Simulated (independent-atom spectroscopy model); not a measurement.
# RbH: photoelectron survey

Material: RbH, density 2.611 g/cm³ (from a cell in the Crystallography Open Database). Simulated without chemical shifts from Dirac-Slater cross sections, dipole angular factors and TPP-2M paths; analyser transmission is flat. The TPP-2M gap parameter is set to 0, which shortens the paths if the solid is an insulator. Listed are full shells bound by more than 14 eV, with kinetic energy above 150 eV and area above 1 % of the strongest (a doublet is listed only if both partners pass the cuts on binding and kinetic energy, and then whole if its stronger partner passes 1 %); Auger lines and the 2s levels of N, O and F are left out, and shallow levels are bands in real solids.

Conditions: photon energy 1486.7 eV, 90° between source and analyser.

```
binding energy (eV)  assignment  relative intensity
               15.3    Rb 4p3/2                11.6
               16.3    Rb 4p1/2                 6.1
               30.5       Rb 4s                 7.5
              112.0    Rb 3d5/2                60.9
              113.0    Rb 3d3/2                42.0
              239.1    Rb 3p3/2               100.0
              248.7    Rb 3p1/2                51.2
              326.7       Rb 3s                44.9
```

No peak is listed for H: its lines are not excited, lie outside the range or fall under the cut.
